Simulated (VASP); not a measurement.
# RhPb2 (I4/mcm) in VASP: notebook

The runs below take RhPb2 through single point, with PBE.

All numbers are computed with VASP 6.6.1; they aren't measurements. Logs are shortened: lines on timing, memory, paths and dates and some standing lists are left out, and cuts for length are marked.

### 1 Starting point

Symmetry: I4/mcm, No. 140, tetragonal system. Conventional cell: a = 6.806 Å, b = 6.806 Å, c = 5.921 Å, α = 90.00°, β = 90.00°, γ = 90.00°. Rh (site symmetry 422) is surrounded by 8 Pb at 2.94 Å and 2 Rh at 2.96 Å. Pb (site symmetry m2m) is surrounded by 4 Rh at 2.94 Å and 3 Pb at 3.19 to 3.37 Å.

The cell is a database's computed one.

### 2 Single point, PBE

Input file INCAR:

```
SYSTEM = RhPb2
PREC = Accurate ; ENCUT = 520
EDIFF = 1E-6 ; ISMEAR = 0
SIGMA = 0.1 ; LREAL = .FALSE.
LASPH = .TRUE. ; NELM = 100
ALGO = Fast ; ISIF = 2
LWAVE = .FALSE. ; LCHARG = .TRUE.
GGA = PE ; LELF = .TRUE.
LVHAR = .TRUE. ; NBANDS = 52
```

Input file KPOINTS:

```
regular mesh
0
G
  8 8 8
  0 0 0
```

Input file POSCAR:

```
RhPb2
1.0
   -3.4031480824      3.4031480824      2.9603189015
    3.4031480824     -3.4031480824      2.9603189015
    3.4031480824      3.4031480824     -2.9603189015
Rh Pb
2 4
Direct
    0.2500000000      0.2500000000      0.0000000000
    0.7500000000      0.7500000000      0.0000000000
    0.6658292064      0.8341707936      0.5000000000
    0.8341707936      0.3341707936      0.1683415872
    0.3341707936      0.1658292064      0.5000000000
    0.1658292064      0.6658292064      0.8316584128
```

Potentials or basis: VASP PAW PBE potentials, release 64 (Rh_pv, Pb_d).

On the command line:

```bash
cat potpaw_PBE.64/Rh_pv/POTCAR potpaw_PBE.64/Pb_d/POTCAR > POTCAR
mpirun -np 1 vasp_std > vasp.out
```

OUTCAR:

```text
SYSTEM = RhPb2
   PREC = Accurate
   ENCUT = 520
   EDIFF = 1E-6
   ISMEAR = 0
   LREAL = .FALSE.
   LASPH = .TRUE.
   NELM = 100
   ISIF = 2
   GGA = PE

 ion  position               nearest neighbor table
   1  0.250  0.250  0.000-   4 2.94   6 2.94   5 2.94   3 2.94   5 2.94   3 2.94   6 2.94   4 2.94
                             2 2.96   2 2.96
   2  0.750  0.750  0.000-   4 2.94   6 2.94   5 2.94   3 2.94   3 2.94   5 2.94   4 2.94   6 2.94
                             1 2.96   1 2.96
   3  0.666  0.834  0.500-   1 2.94   2 2.94   2 2.94   1 2.94   5 3.19   5 3.37   5 3.37   4 3.59
                             6 3.59   4 3.59   6 3.59   6 3.72   4 3.72   4 3.72   6 3.72
   4  0.834  0.334  0.168-   1 2.94   2 2.94   2 2.94   1 2.94   6 3.19   6 3.37   6 3.37   5 3.59
                             3 3.59   3 3.59   5 3.59   5 3.72   3 3.72   3 3.72   5 3.72
   5  0.334  0.166  0.500-   2 2.94   1 2.94   1 2.94   2 2.94   3 3.19   3 3.37   3 3.37   4 3.59
                             6 3.59   4 3.59   6 3.59   6 3.72   4 3.72   6 3.72   4 3.72
   6  0.166  0.666  0.832-   1 2.94   2 2.94   2 2.94   1 2.94   4 3.19   4 3.37   4 3.37   3 3.59
                             5 3.59   5 3.59   3 3.59   3 3.72   5 3.72   5 3.72   3 3.72

  LATTYP: Found a body centered tetragonal cell.
 ALAT       =     6.8062961648
 C/A-ratio  =     0.8698766054

  Lattice vectors:

 A1 = (  -3.4031480824,   3.4031480824,   2.9603189015)
 A2 = (   3.4031480824,  -3.4031480824,   2.9603189015)
 A3 = (   3.4031480824,   3.4031480824,  -2.9603189015)

Analysis of symmetry for initial positions (statically):
=====================================================================
 Subroutine PRICEL returns:
 Original cell was already a primitive cell.

 Routine SETGRP: Setting up the symmetry group for a
 body centered tetragonal supercell.

 Subroutine GETGRP returns: Found 16 space group operations
 (whereof  8 operations were pure point group operations)
 out of a pool of 16 trial point group operations.

The static configuration has the point symmetry C_4h.
 The point group associated with its full space group is D_4h.

Analysis of symmetry for dynamics (positions and initial velocities):
=====================================================================
 Subroutine PRICEL returns:
 Original cell was already a primitive cell.

 Routine SETGRP: Setting up the symmetry group for a
 body centered tetragonal supercell.

 Subroutine GETGRP returns: Found 16 space group operations
 (whereof  8 operations were pure point group operations)
 out of a pool of 16 trial point group operations.

The dynamic configuration has the point symmetry C_4h.
 The point group associated with its full space group is D_4h.

 Subroutine INISYM returns: Found 16 space group operations
 (whereof  8 operations are pure point group operations),
 and found     1 'primitive' translations

----------------------------------------------------------------------------------------

                                     Primitive cell

  volume of cell :     137.1387

  direct lattice vectors                    reciprocal lattice vectors
    -3.403148082  3.403148082  2.960318901     0.000000000  0.146922787  0.168900722
     3.403148082 -3.403148082  2.960318901     0.146922787  0.000000000  0.168900722
     3.403148082  3.403148082 -2.960318901     0.146922787  0.146922787  0.000000000

  length of vectors
     5.650338197  5.650338197  5.650338197     0.223861026  0.223861026  0.207780198

  position of ions in fractional coordinates (direct lattice)
     0.250000000  0.250000000  0.000000000
     0.750000000  0.750000000  0.000000000
     0.665829206  0.834170794  0.500000000
     0.834170794  0.334170794  0.168341587
     0.334170794  0.165829206  0.500000000
     0.165829206  0.665829206  0.831658413

  ion indices of the primitive-cell ions
   primitive index   ion index
                 1           1
                 2           2
                 3           3
                 4           4
                 5           5
                 6           6

----------------------------------------------------------------------------------------

 KPOINTS: regular mesh

Automatic generation of k-mesh.
 Grid dimensions read from file:
 generate k-points for:    8    8    8

 Generating k-lattice:

  Cartesian coordinates                     Fractional coordinates (reciprocal lattice)
     0.000000000  0.018365348  0.021112590     0.125000000  0.000000000  0.000000000
     0.018365348  0.000000000  0.021112590     0.000000000  0.125000000  0.000000000
     0.018365348  0.018365348  0.000000000     0.000000000  0.000000000  0.125000000

  Length of vectors
     0.027982628  0.027982628  0.025972525

  Shift w.r.t. Gamma in fractional coordinates (k-lattice)
     0.000000000  0.000000000  0.000000000

 Subroutine IBZKPT returns following result:
 ===========================================

 Found     59 irreducible k-points:

 Following reciprocal coordinates:
            Coordinates               Weight
  0.000000  0.000000  0.000000      1.000000
  0.125000  0.000000  0.000000      8.000000
  0.250000  0.000000  0.000000      8.000000
  0.375000  0.000000  0.000000      8.000000
  0.500000  0.000000  0.000000      4.000000
  0.125000  0.125000  0.000000      8.000000
[... 16 lines left out ...]
  0.250000  0.125000  0.125000     16.000000
  0.375000  0.125000  0.125000      8.000000
 [... further k-points ...]
   k-points           NKPTS =     59   k-points in BZ     NKDIM =     59   number of bands    NBANDS=     52
   number of dos      NEDOS =    301   number of ions     NIONS =      6
   total plane-waves  NPLWV =  74088
   dimension x,y,z NGX =    42 NGY =   42 NGZ =   42
   dimension x,y,z NGXF=    84 NGYF=   84 NGZF=   84
   ions per type =               2   4
   NGX,Y,Z   is equivalent  to a cutoff of  12.36, 12.36, 12.36 a.u.
   NGXF,Y,Z  is equivalent  to a cutoff of  24.71, 24.71, 24.71 a.u.
 SYSTEM =  RhPb2
   PREC   = accura    normal or accurate (medium, high low for compatibility)
   ISTART =      0    job   : 0-new  1-cont  2-samecut
   ICHARG =      2    charge: 1-file 2-atom 10-const
   ISPIN  =      1    spin polarized calculation?
   LNONCOLLINEAR =      F non collinear calculations
   LSORBIT =      F    spin-orbit coupling
   LASPH  =      T    aspherical Exc in radial PAW
   ENCUT  =  520.0 eV  38.22 Ry    6.18 a.u.  10.51 10.51 10.51*2*pi/ulx,y,z
   NELM   =    100;   NELMIN=  2; NELMDL= -5     # of ELM steps
   EDIFF  = 0.1E-05   stopping-criterion for ELM
   LREAL  =      F    real-space projection
   EDIFFG = 0.1E-04   stopping-criterion for IOM
   NSW    =      0    number of steps for IOM
   IBRION =     -1    ionic relax: 0-MD 1-quasi-New 2-CG
   NFREE  =      0    steps in history (QN), initial steepest desc. (CG)
   ISIF   =      2    stress and relaxation
   ISYM   =      2    0-nonsym 1-usesym 2-fastsym
   POTIM  = 0.5000    time-step for ionic-motion
   TEBEG  =    0.0;   TEEND  =   0.0 temperature during run
   PSTRESS=    0.0 pullay stress
   NELECT =      86.0000    total number of electrons
   NUPDOWN=      -1.0000    fix difference up-down
   EMIN   =  10.00;   EMAX   =-10.00  energy-range for DOS
   EFERMI =   0.00;   METHOD = LEGACY
   ISMEAR =     0;   SIGMA  =   0.10  broadening in eV -4-tet -1-fermi 0-gaus
   EFERMI_NEDOS =   21; number of points for ismear=-14 and -15
   IALGO  =     68    algorithm
   IMIX   =      4    mixing-type and parameters
     AMIX     =   0.40;   BMIX     =  1.00
     AMIX_MAG =   1.60;   BMIX_MAG =  1.00
  volume/ion in A,a.u.               =      22.86       154.24
  Fermi-wavevector in a.u.,A,eV,Ry     =   1.401267  2.648011 26.715712  1.963549
  Thomas-Fermi vector in A             =   2.524145
   LORBIT       =      0    0 simple, 1 ext, 2 COOP (PROOUT), +10 PAW based schemes
   GGA     = PE    functional components
   LHFCALC =     F    Hartree Fock is set to
   AEXX    =    0.0000 exact exchange contribution
   IVDW    =     0    specifies the selected vdW correction
   LEPSILON=     F    determine dielectric tensor
   LRPA    =     F    only Hartree local field effects (RPA)
 non-spin polarized calculation
 RMM-DIIS sequential band-by-band and
 Gauss-broadening in eV      SIGMA  =   0.10
  energy-cutoff  :      520.00
  volume of cell :      137.14
 maximum number of plane-waves:      3731
   NGX = 21   NGY = 21   NGZ = 21

 number of electron      85.9999993 magnetization

 Free energy of the ion-electron system (eV)
  ---------------------------------------------------
  ext. energy  EPLUGINS =         0.00000000
  ---------------------------------------------------
  free energy    TOTEN  =       -29.10481708 eV

  energy without entropy =      -29.08684589  energy(sigma->0) =      -29.09583149

 E-fermi :   8.8272     XC(G=0): -11.3642

 val. band max:        8.8242985083   @ k =  -0.1250  -0.2500   0.1250
 cond. band min:       8.8379469006   @ k =  -0.1250   0.1250   0.1250
 fundamental gap:      0.0136483924
 Fermi energy:         8.8272052654

 k-point     1 :       0.0000    0.0000    0.0000
  band No.  band energies     occupation
      1     -36.9957      2.00000
      2     -36.9067      2.00000
      3     -36.9067      2.00000
      4     -36.8925      2.00000
      5     -36.8925      2.00000
      6     -36.8495      2.00000
[... 44 lines left out ...]
     51      13.8519      0.00000
     52      14.4295      0.00000

 k-point     2 :       0.1250    0.0000    0.0000
  band No.  band energies     occupation
      1     -36.9902      2.00000
      2     -36.9062      2.00000
      3     -36.9062      2.00000
      4     -36.8931      2.00000
      5     -36.8931      2.00000
      6     -36.8551      2.00000
[... 44 lines left out ...]
     51      13.9598      0.00000
     52      14.2744      0.00000
[... 1153 lines left out ...]
     51      13.2746      0.00000
     52      14.2238      0.00000

 k-point    24 :       0.3750    0.1250    0.1250
  band No.  band energies     occupation
      1     -36.9231      2.00000
      2     -36.9231      2.00000
      3     -36.8999      2.00000
      4     -36.8999      2.00000
      5     -36.8997      2.00000
      6     -36.8997      2.00000
[... 44 lines left out ...]
     51      13.3779      0.00000
     52      13.3780      0.00000

 [... further k-points ...]

------------------------ aborting loop because EDIFF is reached ----------------------------------------

  FORCE on cell =-STRESS in cart. coord.  units (eV):
  Direction    XX          YY          ZZ          XY          YZ          ZX
  --------------------------------------------------------------------------------------
  -------------------------------------------------------------------------------------
  Total        0.0336301      0.0336301     -0.0050804      0.0000000      0.0000000      0.0000000
  in kB        0.3928973      0.3928973     -0.0593532      0.0000000      0.0000000      0.0000000
  external PRESSURE =       0.2421471 kB  Pullay stress =       0.0000000 kB

 VOLUME and BASIS-vectors are now :
 -----------------------------------------------------------------------------
  energy-cutoff  :      520.00
  volume of cell :      137.14
      direct lattice vectors                 reciprocal lattice vectors
    -3.403148082  3.403148082  2.960318901     0.000000000  0.146922787  0.168900722
     3.403148082 -3.403148082  2.960318901     0.146922787  0.000000000  0.168900722
     3.403148082  3.403148082 -2.960318901     0.146922787  0.146922787  0.000000000

 POSITION                                       TOTAL-FORCE (eV/Angst)
 -----------------------------------------------------------------------------------
      0.00000      0.00000      1.48016         0.000000      0.000000     -0.000000
      0.00000      0.00000      4.44048        -0.000000      0.000000     -0.000000
      2.27447      1.12868      2.96032         0.007542     -0.007542      0.000000
     -1.12868      2.27447      2.96032         0.007542      0.007542     -0.000000
      1.12868      2.27447      0.00000        -0.007542      0.007542     -0.000000
      4.53183      1.12868     -0.00000        -0.007542     -0.007542      0.000000
 -----------------------------------------------------------------------------------
    total drift:                               -0.000000      0.000000      0.000000

  FREE ENERGIE OF THE ION-ELECTRON SYSTEM (eV)
  ---------------------------------------------------
  free  energy   TOTEN  =       -29.1048170783 eV

  energy  without entropy=      -29.0868458935  energy(sigma->0) =      -29.09583149
```

It took 5.7 min on 1 thread of AMD EPYC 9R45 (Zen 5), shared host; peak memory 0.44 GiB.

Results:

* Free energy: -29.1048 eV
* Pressure: 0.0 GPa
* Largest force: 0.011 eV/Å
* Band gap on the k mesh: none (metal or under the smearing width)

Forces in eV/Å, atoms in the order of the input:
```
Rh   0.000  0.000  0.000
Rh   0.000  0.000  0.000
Pb   0.008 -0.008  0.000
Pb   0.008  0.008  0.000
Pb  -0.008  0.008  0.000
Pb  -0.008 -0.008  0.000
```

### 3 Single point, PBE

This run uses another cell than the first one, of 22.24 Å³/atom, 0.973 times its volume.

Input file INCAR:

```
SYSTEM = RhPb2
  PREC = Accurate
  ENCUT = 520
  EDIFF = 1E-7
  ISMEAR = 0
  SIGMA = 0.1
  LREAL = .False.
  LASPH = .True.
  NELM = 100
  ALGO = Normal
  ISIF = 2
  LWAVE = .False.
  LCHARG = .False.
  GGA = PE
  NBANDS = 52
```

Input file KPOINTS:

```
regular mesh
0
Gamma
  4 4 4
  0 0 0
```

Input file POSCAR:

```
RhPb2
1.0
   -3.3662140400      3.3662140400      2.9434213600
    3.3662140400     -3.3662140400      2.9434213600
    3.3662140400      3.3662140400     -2.9434213600
Rh Pb
2 4
Direct
    0.2500000000      0.2500000000      0.0000000000
    0.7500000000      0.7500000000      0.0000000000
    0.6653851900      0.8346148100      0.5000000000
    0.8346148100      0.3346148400      0.1692296600
    0.3346148400      0.1653851700      0.5000000000
    0.1653851700      0.6653851900      0.8307703100
```

Potentials or basis: VASP PAW PBE potentials, release 64 (Rh_pv, Pb_d).

On the command line:

```bash
cat potpaw_PBE.64/Rh_pv/POTCAR potpaw_PBE.64/Pb_d/POTCAR > POTCAR
mpirun -np 1 vasp_std > vasp.out
```

OUTCAR:

```text
SYSTEM = RhPb2
   PREC = Accurate
   ENCUT = 520
   EDIFF = 1E-7
   ISMEAR = 0
   LREAL = .False.
   LASPH = .True.
   NELM = 100
   ISIF = 2
   GGA = PE

 ion  position               nearest neighbor table
   1  0.250  0.250  0.000-   4 2.91   6 2.91   3 2.91   3 2.91   5 2.91   5 2.91   4 2.91   6 2.91
                             2 2.94   2 2.94
   2  0.750  0.750  0.000-   4 2.91   3 2.91   3 2.91   5 2.91   5 2.91   6 2.91   6 2.91   4 2.91
                             1 2.94   1 2.94
   3  0.665  0.835  0.500-   1 2.91   2 2.91   2 2.91   1 2.91   5 3.15   5 3.36   5 3.36   6 3.55
                             4 3.55   4 3.55   6 3.55   6 3.69   4 3.69   4 3.69   6 3.69
   4  0.835  0.335  0.169-   1 2.91   2 2.91   2 2.91   1 2.91   6 3.15   6 3.36   6 3.36   3 3.55
                             5 3.55   3 3.55   5 3.55   5 3.69   5 3.69   3 3.69   3 3.69
   5  0.335  0.165  0.500-   2 2.91   1 2.91   1 2.91   2 2.91   3 3.15   3 3.36   3 3.36   4 3.55
                             6 3.55   6 3.55   4 3.55   6 3.69   4 3.69   4 3.69   6 3.69
   6  0.165  0.665  0.831-   1 2.91   2 2.91   2 2.91   1 2.91   4 3.15   4 3.36   4 3.36   3 3.55
                             5 3.55   5 3.55   3 3.55   5 3.69   3 3.69   5 3.69   3 3.69

  LATTYP: Found a body centered tetragonal cell.
 ALAT       =     6.7324280800
 C/A-ratio  =     0.8744011299
[... 189 lines left out ...]
  band No.  band energies     occupation
      1     -36.6986      2.00000
      2     -36.6166      2.00000
      3     -36.6166      2.00000
      4     -36.6014      2.00000
      5     -36.6014      2.00000
      6     -36.5423      2.00000
[... 704 lines left out ...]
     51      14.9158      0.00000
     52      15.2249      0.00000

------------------------ aborting loop because EDIFF is reached ----------------------------------------

  FORCE on cell =-STRESS in cart. coord.  units (eV):
  Direction    XX          YY          ZZ          XY          YZ          ZX
  --------------------------------------------------------------------------------------
  -------------------------------------------------------------------------------------
  Total        2.3874058      2.3874058      2.0754496      0.0000000      0.0000000      0.0000000
  in kB       28.6708743     28.6708743     24.9245248      0.0000000      0.0000000      0.0000000
  external PRESSURE =      27.4220911 kB  Pullay stress =       0.0000000 kB

 VOLUME and BASIS-vectors are now :
 -----------------------------------------------------------------------------
  energy-cutoff  :      520.00
  volume of cell :      133.41
      direct lattice vectors                 reciprocal lattice vectors
    -3.366214040  3.366214040  2.943421360     0.000000000  0.148534821  0.169870344
     3.366214040 -3.366214040  2.943421360     0.148534821  0.000000000  0.169870344
     3.366214040  3.366214040 -2.943421360     0.148534821  0.148534821  0.000000000

 POSITION                                       TOTAL-FORCE (eV/Angst)
 -----------------------------------------------------------------------------------
      0.00000      0.00000      1.47171        -0.000000      0.000000     -0.000000
      0.00000      0.00000      4.41513        -0.000000      0.000000     -0.000000
      2.25277      1.11344      2.94342         0.007754     -0.007754     -0.000000
     -1.11344      2.25277      2.94342         0.007754      0.007754      0.000000
      1.11344      2.25277      0.00000        -0.007754      0.007754     -0.000000
      4.47966      1.11344      0.00000        -0.007754     -0.007754     -0.000000
 -----------------------------------------------------------------------------------
    total drift:                                0.000124      0.000027     -0.000100

  FREE ENERGIE OF THE ION-ELECTRON SYSTEM (eV)
  ---------------------------------------------------
  free  energy   TOTEN  =       -29.0980555066 eV

  energy  without entropy=      -29.0888719905  energy(sigma->0) =      -29.09346375
```

Wall time 73 s (1 thread of AMD EPYC 9R45 (Zen 5), shared host); peak memory 0.25 GiB.

Results:

```
Free energy            : -29.0981 eV
Pressure               : 2.7 GPa
Largest force          : 0.011 eV/Å
Band gap on the k mesh : none (metal or under the smearing width)
```

Forces in eV/Å, atoms in the order of the input:
```
Rh   0.000  0.000  0.000
Rh   0.000  0.000  0.000
Pb   0.008 -0.008  0.000
Pb   0.008  0.008  0.000
Pb  -0.008  0.008  0.000
Pb  -0.008 -0.008  0.000
```

The run has no spin-orbit coupling, so splittings on Pb are missing.
